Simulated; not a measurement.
# NbAs (I4_1md): settings compared, part 2 of 2

Earlier steps stand in the parts before.

### Step 4. Band structure, LDA

Contents of input.yaml:

```yaml
crystal:
  lattice:
    - [-1.72585, 1.72585, 5.84]
    - [1.72585, -1.72585, 5.84]
    - [1.72585, 1.72585, -5.84]
  atoms:
    - { symbol: Nb, position: [0.5, 0.0, 0.5] }
    - { symbol: Nb, position: [0.75, 0.75, 0.0] }
    - { symbol: As, position: [0.916, 0.416, 0.5] }
    - { symbol: As, position: [0.166, 0.166, 0.0] }
hamiltonian:
  xc: lda
  pseudopotentials: { kind: paw }
kpoints:
  mp_grid: { grid: [11, 11, 11] }
  band_path:
    path:
      - [[0.0, 0.0, 0.0], [-0.5, 0.5, 0.0], [-0.5, 0.5, -0.0436667032], [-0.2718333516, 0.2718333516, -0.2718333516], [0.0, 0.0, 0.0], [0.5, 0.5, -0.5], [0.2718333516, 0.7281666484, -0.7281666484], [0.0, 0.5, -0.5], [-0.25, 0.75, -0.25], [0.0436667032, 0.9563332968, -0.5], [0.5, 0.5, -0.5]]
      - [[-0.5, 0.5, 0.0], [-0.25, 0.75, -0.25]]
    npoints: 14
scf:
  occupations: { method: fermi_dirac, width: 0.05 }
  n_extra_bands: 10
output:
  forces: true
  stress: true
  eigenvalues: true
  fatbands: false
  write_density: true
  write_potential: true
  elf: true
  volumetric_format: npy
```

Potentials or basis: built-in PAW.

Run with:

```sh
$ dft run input.yaml --threads 2 --pin off --max-ram 5632MiB --backend cpu --events-out ev --progress --plain --runs-dir out
```

Output:

```text
Warning: RAYON_NUM_THREADS=2 ignored (pool sized by the plan → 2); use --threads N
basis.fft_grid_basis auto: the FFT boxes are laid along the combinations [[1, -1, 0], [0, 1, 0], [1, 0, 1]] of the cell's own vectors, 4.881, 6.330 and 3.452 Å long. The dense box has 36×45×24 points. Along the cell's own vectors, as sized, it would have 45×45×45, 2.34 times as many. Of the 8 symmetry operations that the crystal satisfies within crystal.symmetry.tolerance (time reversal apart; of a slab, those that keep its plane) the dense box along the cell's own vectors carries 8, and the one as laid loses 7 of those. basis.fft_grid_basis: typed keeps the cell's own vectors: state it where this run's energies or levels are differenced outside the engine with another run's, or held beside a run that keeps those vectors. Those combinations have planes normal to reciprocal vector 3, as the cell's own vectors have. Each planar average written beside output.write_density, output.write_potential has a row for each plane of the box: 24. The volumetric files lie along those combinations, not along the cell's own vectors: a cube or XSF file states them, and fields.json those of NumPy files.
scf.n_extra_bands = 10 over 28 filled bands (N_el = 56.0): the run solves 38 bands
Engine: dft, x86_64-unknown-linux-gnu
Pseudopotentials: kind: paw
Pseudopotential: Nb, paw, valence charge 13, recommended cutoff 420 eV (normal), Nb.paw
Pseudopotential: As, paw, valence charge 15, recommended cutoff 420 eV (normal), As.paw
Functional definition: SPW92
  exchange = slater_x
  correlation = pw_c
Crystal: 4 atoms, lattice volume = 69.579 Å³
Basis set: ecut = 420 eV, 1371 PW (Γ), FFT grids on a1−a2, a2, a1+a3
Bands: 38, of which v1, the nominal top of the filled ones, is band 28 counted from 1 (27 counted from 0)
Symmetry: 8 space group operations
Space group: I41md (ITA 109), of the structure as read, at distance tolerance 4.1e-5 Å
k-points: 126 of 1331 (time reversal used)
Non-local potential: Nb, projectors of the file, l = 0: 3, l = 1: 2, l = 2: 2, l = 3: 1
Non-local potential: As, projectors of the file, l = 0: 2, l = 1: 2, l = 2: 3, l = 3: 1
PAW form: soft (Blöchl's): semilocal exchange-correlation on the pseudo side does not see the compensation charge
PAW frozen core: Nb, regenerated for the run's functional, and the local potential with it (the file was generated under x = pbe(κ = 0.804, μ = 0.2195149727645171), c = pbe(β = 0.06672455060314922))
PAW frozen core: As, regenerated for the run's functional, and the local potential with it (the file was generated under x = pbe(κ = 0.804, μ = 0.2195149727645171), c = pbe(β = 0.06672455060314922))
PAW one-centre angular grid: Nb, 590 points (default); XC on 64 Gauss nodes
PAW one-centre angular grid: As, 590 points (default); XC on 64 Gauss nodes
Initial density: superposition of atomic densities (neutral atoms: chi_scale 0, normalization atom), corrected by the library's trained network
Initial wavefunctions: pseudopotential atomic-orbital guess
Functional: x = slater, c = lda
SCF iter   1: F=—  HF=-18435.590540 eV  |F-HF|=—  |Δ(HF+E_count)|=         —  Δρ=1.05e-2  dr2=5.48e-2  ethr=1.77e-3  ⟨swp⟩=5.9  Hψ=19295  notcnv=0  defer=19
preconditioner: auto → Kerker (q_TF=auto, 2.631 Å⁻¹)  [metal: Δε(μ)=0.017 eV  Ē_g=8.480 eV  σ=0.050 eV  W_gap=0.08  n_scr=24 (ndim 8)  ℏωp=19.9 eV  f_vac=0.000  D(μ)=0.70/eV (n_scr^D=2)]
SCF iter   2: F=—  HF=-18435.581127 eV  |F-HF|=—  |Δ(HF+E_count)|=   9.41e-3  Δρ=6.07e-3  dr2=2.04e-2  ethr=9.79e-5  ⟨swp⟩=1.0  Hψ=5796  notcnv=0  defer=209
SCF iter   3: F=—  HF=-18435.576111 eV  |F-HF|=—  |Δ(HF+E_count)|=   5.02e-3  Δρ=6.46e-4  dr2=2.14e-4  ethr=3.63e-5  ⟨swp⟩=2.0  Hψ=6537  notcnv=0  defer=209
SCF iter   4: F=—  HF=-18435.576016 eV  |F-HF|=—  |Δ(HF+E_count)|=   9.49e-5  Δρ=1.03e-4  dr2=8.56e-6  ethr=3.82e-7  ⟨swp⟩=2.2  Hψ=7551  notcnv=0  defer=209
SCF iter   5: F=—  HF=-18435.576016 eV  |F-HF|=—  |Δ(HF+E_count)|=   5.49e-7  Δρ=4.55e-5  dr2=1.71e-6  ethr=1.53e-8  ⟨swp⟩=2.0  Hψ=7513  notcnv=0  defer=209
SCF iter   6: F=—  HF=-18435.576013 eV  |F-HF|=—  |Δ(HF+E_count)|=   3.58e-6  Δρ=2.53e-5  dr2=4.92e-7  ethr=3.06e-9  ⟨swp⟩=2.0  Hψ=7765  notcnv=0  defer=209
SCF iter   7: F=-18435.576013 eV  HF=-18435.576013 eV  |F-HF|=1.02e-8  |Δ(HF+E_count)|=   7.47e-8  Δρ=5.27e-6  dr2=2.46e-8  ethr=1.79e-10  ⟨swp⟩=10.8  Hψ=28692  notcnv=0
SCF 1 converged in 7 iterations: F = -18435.576013 eV  dr2 = 2.46e-8
NSCF: frozen V_eff on 156 k-points
SCF converged after 7 iterations
Free energy (F): -18435.576013 eV
Harris-Foulkes:  -18435.576013 eV  (|F-HF|=1.02e-8)
Internal energy: -18435.569862 eV  (E = F + TS)
E sigma→0 (E₀):  -18435.572937 eV
Entropy (-TS):   -0.006151 eV (-1.538 meV/atom)
Fermi energy:    15.999373 eV
--- Per-component energies (eV) ---
  E_band       = -501.044640
  E_kinetic    = 1000.445230
  E_local      = -4359.859234  (includes V_loc(G=0)·N_el)
  E_nonlocal   = -1081.121840
  E_hartree    = 2148.825284
  E_xc         = -509.358740
  E_vxc        = -587.910425  (∫ρ·V_xc dr)
  E_paw        = -9439.250521  (= ΣΔE_a)
  E_vpaw       = 229.749028  (= ΣTr[D̂ρ^β])
  E_aug_tail   = 0.000027  (compensation charges beyond the density's cutoff)
  E_ewald      = -6200.251917
  E_core_change = 5.001849  (= ΣΔE_core)
  E_smearing   = -0.006151  (= −TS)
  E_closure    = 0.000000  (closes the sum)
  Σ components = -18435.576013   (vs F -18435.576013, Δ=0.00e0)
--- Forces (eV/Å), atoms counted from 1 ---
  atom   1  Nb     0.00000000     0.00000000    -0.27503875
  atom   2  Nb    -0.00000000     0.00000000    -0.27503875
  atom   3  As     0.00000000     0.00000000     0.27503055
  atom   4  As    -0.00000000     0.00000000     0.27503055
  max |Σ_I F_I| component: 1.64e-5 eV/Å
--- Stress (GPa, compression-positive) ---
       -6.052750      -0.000000      -0.000000
       -0.000000      -6.052750       0.000000
       -0.000000       0.000000      -4.499836
  P = ⅓ Tr σ = -5.5351 GPa (-55.351 kbar)
--- Band table (eV; the first three rows and the last of 126) ---
  k-point 0: bands = ["-38.9688", "-38.9399", "-19.5798", "-19.5798", "-19.5625", "-19.5590", "-19.5574", "-19.5559", "-19.5508", "-19.5491", "-19.5491", "-19.5474", "-15.2460", "-15.1318", "-15.1318", "-14.9737", "-14.9737", "-14.9279", "2.7524", "5.0122", "9.8151", "13.1919", "13.7478", "13.7478", "13.9809", "14.3286", "14.6161", "14.6161", "16.7238", "17.2965", "18.4003", "19.0010", "19.0010", "19.6916", "19.9579", "19.9579", "21.0916", "21.9089"]
  k-point 1: bands = ["-38.9663", "-38.9387", "-19.5805", "-19.5791", "-19.5618", "-19.5590", "-19.5584", "-19.5575", "-19.5504", "-19.5491", "-19.5478", "-19.5465", "-15.2371", "-15.1481", "-15.1446", "-14.9911", "-14.9850", "-14.9263", "2.9529", "5.0681", "9.9497", "12.7803", "13.5712", "13.6606", "13.7200", "14.1683", "14.7100", "14.8760", "16.4330", "16.9441", "18.3987", "18.6487", "19.2507", "19.5610", "19.7761", "20.4570", "21.9666", "23.1612"]
  k-point 2: bands = ["-38.9594", "-38.9355", "-19.5824", "-19.5774", "-19.5628", "-19.5609", "-19.5597", "-19.5576", "-19.5491", "-19.5486", "-19.5455", "-19.5446", "-15.2242", "-15.1903", "-15.1657", "-15.0317", "-15.0146", "-14.9278", "3.4925", "5.1820", "10.3901", "11.9213", "12.6020", "13.0781", "13.3216", "14.3641", "15.1017", "15.2734", "16.2457", "16.3674", "18.0238", "18.6191", "19.6201", "19.7380", "19.7451", "21.2119", "23.6738", "24.3544"]
  k-point 125: bands = ["-38.9537", "-38.9532", "-19.5815", "-19.5813", "-19.5596", "-19.5595", "-19.5576", "-19.5572", "-19.5497", "-19.5494", "-19.5474", "-19.5472", "-15.1625", "-15.1373", "-15.0885", "-15.0822", "-14.9788", "-14.9636", "3.7484", "3.7673", "11.9130", "12.0434", "13.0048", "13.3131", "13.3447", "13.8529", "15.0434", "15.5813", "16.7541", "17.5135", "17.7057", "17.9616", "19.0677", "19.1887", "20.3327", "21.0506", "22.6104", "23.2508"]
```

Run time: 13 s. Hardware: 2 threads of Intel Xeon 6975P-C (Granite Rapids), shared host; peak memory 0.71 GiB.

Results:

* Free energy: -18435.5760 eV
* Pressure: -5.5 GPa
* Largest force: 0.275 eV/Å
* Band gap on the k mesh: none (metal or under the smearing width)

Forces on the atoms (eV/Å):
```
Nb   0.000  0.000 -0.275
Nb   0.000  0.000 -0.275
As   0.000  0.000  0.275
As   0.000  0.000  0.275
```

Levels at the corners of the path, in eV from the Fermi level:
```
point  band 24  band 25  band 26  band 27  band 28  band 29  band 30  band 31  band 32  band 33
    Γ    -2.25    -2.02    -1.67    -1.38    -1.38     0.72     1.30     2.40     3.00     3.00
    X    -4.64    -2.79    -2.79    -0.57    -0.57     2.40     2.40     2.70     2.70     3.52
    Y    -4.57    -2.76    -2.76    -0.61    -0.61     2.28     2.28     2.70     2.70     3.52
    S    -3.12    -2.18    -2.08    -1.44    -0.15     0.18     1.44     1.99     2.43     2.73
    Γ    -2.25    -2.02    -1.67    -1.38    -1.38     0.72     1.30     2.40     3.00     3.00
    Z    -2.69    -2.50    -2.50    -0.51    -0.51     1.00     1.00     1.91     1.91     3.14
   S1    -3.12    -2.18    -2.08    -1.44    -0.15     0.18     1.44     1.99     2.43     2.73
    N    -3.15    -2.20    -1.86    -1.40    -0.06     0.05     1.16     2.12     2.28     2.77
    P    -4.58    -2.82    -2.82    -0.54    -0.54     2.41     2.41     2.64     2.64     3.55
   Y1    -4.57    -2.76    -2.76    -0.61    -0.61     2.28     2.28     2.70     2.70     3.52
    Z    -2.69    -2.50    -2.50    -0.51    -0.51     1.00     1.00     1.91     1.91     3.14
    X    -4.64    -2.79    -2.79    -0.57    -0.57     2.40     2.40     2.70     2.70     3.52
    P    -4.58    -2.82    -2.82    -0.54    -0.54     2.41     2.41     2.64     2.64     3.55
```

Caveat: the PAW data sets come from PBE, with cores solved anew for the run's functional, which leaves a small shift of forces and pressure.

### Step 5. The runs side by side

```tsv
level	spin	k mesh	gap on the mesh (eV)	pressure (GPa)	largest force (eV/Å)
PBE	off	11 × 11 × 11	none	3.3	0.30
PBE	SOC, no magnetisation	8 × 8 × 8	none	3.3	0.30
LDA	off	11 × 11 × 11	none	-5.5	0.28
```

Alike in all rows: task band structure; potentials or basis built-in PAW; cell as given; cutoff (eV) 420; smearing fermi-dirac 0.05 eV.

The pressure there spans -5.5 GPa (LDA) to 3.3 GPa (PBE); a positive pressure means that this level wants a larger cell, a negative one a smaller.

Caveats: the PAW data sets come from PBE, with cores solved anew for the run's functional, which leaves a small shift of forces and pressure (some runs).

Absolute energies hang on the potentials; compare differences alone.
